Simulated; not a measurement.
**What is wrong with this input? (Zr3O)**

Someone meant to compute Zr3O with PBE, plane waves and PAW and wrote this input.

```yaml
crystal:
  lattice:
    - [5.6172009101, 0.0, 0.0]
    - [-2.8086004551, 4.8646386863, 0.0]
    - [0.0, 0.0, 5.185]
  atoms:
    - { symbol: Zr, position: [0.3333, 0.0, 0.0] }
    - { symbol: Zr, position: [0.3333, 0.3333, 0.5] }
    - { symbol: Zr, position: [0.0, 0.3333, 0.0] }
    - { symbol: Zr, position: [0.6667, 0.0, 0.5] }
    - { symbol: Zr, position: [0.6667, 0.6667, 0.0] }
    - { symbol: Zr, position: [0.0, 0.6667, 0.5] }
    - { symbol: O, position: [0.3333333333, 0.6666666667, 0.25] }
    - { symbol: O, position: [0.6666666667, 0.3333333333, 0.75] }
basis:
  ecutwfc: 420
kpoints:
  mp_grid: { grid: [6, 6, 8] }
hamiltonian:
  xc: pbe
scf:
  occupations: { method: fixed }
output:
  forces: true
  stress: true
  eigenvalues: true
```

Command:

```bash
dft run input.yaml --threads 2 --pin off --max-ram 5120MiB --backend cpu --events-out ev --progress --plain --runs-dir out
```

From the log (HF is the Harris–Foulkes energy, dr2 the density residual in eV):

```text
Pseudopotential: Zr, paw, valence charge 12, recommended cutoff 420 eV (normal)
Pseudopotential: O, paw, valence charge 6, recommended cutoff 420 eV (normal)
Crystal: 8 atoms, lattice volume = 141.684 Å³
Basis set: ecut = 420 eV, 2777 PW (Γ), exchange–correlation on 80×80×72 points (8 copies of the dense FFT grid, shifted against one another)
Bands: 51, of which v1, the nominal top of the filled ones, is band 42 counted from 1 (41 counted from 0)
Symmetry: 12 space group operations
Space group: P6322 (ITA 182), of the structure as read, at distance tolerance 5.2e-5 Å
k-points: 35 of 288 (time reversal used)
Initial density: superposition of atomic densities, corrected by the library's trained network
SCF iter   1: HF=-26243.942999 eV  Δρ=8.24e-3  dr2=1.15e-1
SCF iter   2: HF=-26243.922426 eV  Δρ=3.83e-3  dr2=2.41e-2
SCF iter   3: HF=-26243.919035 eV  Δρ=1.74e-3  dr2=6.87e-3
SCF iter   4: HF=-26243.917848 eV  Δρ=3.39e-4  dr2=1.06e-4
SCF iter   5: HF=-26243.917846 eV  Δρ=4.74e-5  dr2=2.17e-6
SCF iter   6: HF=-26243.917791 eV  Δρ=1.20e-5  dr2=1.50e-7
SCF iter   7: F=-26243.917791 eV  HF=-26243.917791 eV  Δρ=1.78e-6  dr2=4.48e-9
WARN: a fill by count may have filled part of one level: at k-index 0 the highest filled band, 15.600434 eV, and the lowest empty band, 15.600434 eV, stand 7.105e-15 eV apart, within the solve's uncertainty, 3.162e-4 eV. If they are one level, whatever splits it, however little, can move the result …
SCF 1 converged in 7 iterations: F = -26243.917791 eV  dr2 = 4.48e-9
SCF converged after 7 iterations
Free energy (F): -26243.917791 eV
E sigma→0 (E₀):  -26243.917791 eV
Fermi energy:    15.600434 eV
--- Forces (eV/Å), atoms counted from 1 ---
  atom   1  Zr     0.39594315     0.00000000     0.00000000
  atom   2  Zr     0.19797158     0.34289683     0.00000000
  atom   3  Zr    -0.19797158     0.34289683     0.00000000
  atom   4  Zr    -0.39594315    -0.00000000     0.00000000
  atom   5  Zr    -0.19797158    -0.34289683    -0.00000000
  atom   6  Zr     0.19797158    -0.34289683     0.00000000
  atom   7  O      0.00000000    -0.00000000     0.00000000
  atom   8  O     -0.00000000    -0.00000000     0.00000000
--- Stress (GPa, compression-positive) ---
        1.800499      -0.000000      -0.000000
       -0.000000       1.800499      -0.000000
        0.000000      -0.000000       2.144814
  P = ⅓ Tr σ = 1.9153 GPa (19.153 kbar)
```

Task: The run finished without an error. What is wrong all the same?

Result: The fault is fixed occupations on a metal. Bands cross the Fermi level, so no fixed count of filled bands holds at every k-point. The cure is a smearing.

The change to the input:

```diff
 scf:
-  occupations: { method: fixed }
+  occupations: { method: gaussian, width: 0.1 }
```

The mended run converges, with a pressure of 1.87 GPa, a largest force of 0.465 eV/Å, no gap. The faulty run's energy lay 8.92 meV per atom higher. The faulty run also carried warnings: band overlap at count; metallic iterate.

The mended run took 25 s on 2 threads of Intel(R) Xeon(R) Processor @ 2.50GHz (Skylake/Cascade Lake), on a shared host, peak memory 0.52 GiB.